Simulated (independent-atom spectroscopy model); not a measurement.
Ni₃Sb: neutron scattering length density

Material: Ni₃Sb, density 9.498 g/cm³ (from a cell in the Crystallography Open Database). Calculated from tabulated bound coherent scattering lengths (real part) and cross sections, with absorption scaled as 1/v; nuclear scattering only.

Wavelength 1.798 Å.

```
Scattering length density                                : 7.00 × 10⁻⁶ Å⁻²
Critical q                                               : 0.0188 Å⁻¹
Absorption coefficient                                   : 0.353 cm⁻¹
Incoherent coefficient                                   : 0.300 cm⁻¹
N × coherent cross section (no crystal structure)        : 0.841 cm⁻¹
1/e length, absorption and incoherent                    : 15.3 mm
X-ray scattering length density at Cu Kα (rₑNΣf₁, Henke) : 68.2 × 10⁻⁶ Å⁻²
```
